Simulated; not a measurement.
# BeP2O6: field gradients at two levels of theory

Cell: a computed structure from the Materials Project (it need not be an observed phase), ions relaxed with PBE at fixed cell.

Space group C222_1 (No. 20); a = 9.9459, b = 10.1961, c = 8.8660 Å.

| site | Wyckoff | site symmetry | x | y | z |
| --- | --- | --- | --- | --- | --- |
| Be | 8c | 1 | 0.2659 | 0.0940 | 0.7798 |
| P5 | 4a | 2.. | 0.9381 | 0.0000 | 0.5000 |
| P6 | 8c | 1 | 0.3797 | 0.7287 | 0.9747 |
| P10 | 4b | .2. | 0.5000 | 0.9058 | 0.7500 |
| O13 | 8c | 1 | 0.5376 | 0.3862 | 0.5528 |
| O14 | 8c | 1 | 0.6670 | 0.1891 | 0.6018 |
| O15 | 8c | 1 | 0.6303 | 0.0226 | 0.2352 |
| O17 | 8c | 1 | 0.7759 | 0.8228 | 0.1316 |
| O22 | 8c | 1 | 0.8663 | 0.0335 | 0.6426 |
| O24 | 8c | 1 | 0.5014 | 0.8066 | 0.6095 |

One atom of each set is listed; the run and its k-mesh use a cell of 36 atoms with edges of 7.12, 7.12, 8.87 Å.

First run. Computed with an electronic-structure code: DFT, PBE, plane waves and PAW, scalar-relativistic, 420 eV cutoff, Γ-centred 3×3×3 k-points, Fermi–Dirac smearing 0.02 eV.

```csv
site,V_zz (10²¹ V/m²),η
Be,0.054,0.23
P5,-5.50,0.69
P6,-5.98,0.49
P10,-5.45,0.77
O13,13.67,0.33
O14,10.48,0.10
O15,10.41,0.03
O17,10.20,0.02
O22,10.23,0.12
O24,13.65,0.41
```

Second run. The same atoms and settings, except that the functional is r2SCAN and the cutoff is 500 eV.

Q: What does the second run give?

A: 

```tsv
site	V_zz	η	change of V_zz
Be	0.048	0.24	-0.01
P5	-5.87	0.68	-0.37
P6	-6.32	0.51	-0.34
P10	-5.83	0.76	-0.38
O13	13.87	0.33	+0.20
O14	10.51	0.11	+0.03
O15	10.47	0.04	+0.06
O17	10.25	0.02	+0.05
O22	10.32	0.14	+0.09
O24	13.83	0.42	+0.18
```

The largest change of V_zz is on P10, from -5.45 to -5.83. In per cent, |V_zz| changes by +6 to +7 on P, 0 to +1 on O (all sites that start above 0.5).

For the second run: The largest force is 0.6 eV/Å, so the atoms aren't at the calculated equilibrium and relaxing them would move these values.

Of two timed runs behind this (inputs of 36 atoms), the shorter took 2.2 min of wall time and the longer 3.9 min, on one thread of Intel Xeon at 2.7 GHz. Launch command: `dft run input.yaml --threads 1 --pin off --max-ram 3072MiB --backend cpu --events-out ev --progress --plain --runs-dir out`. The hosts were shared with other jobs. The program was a development build.
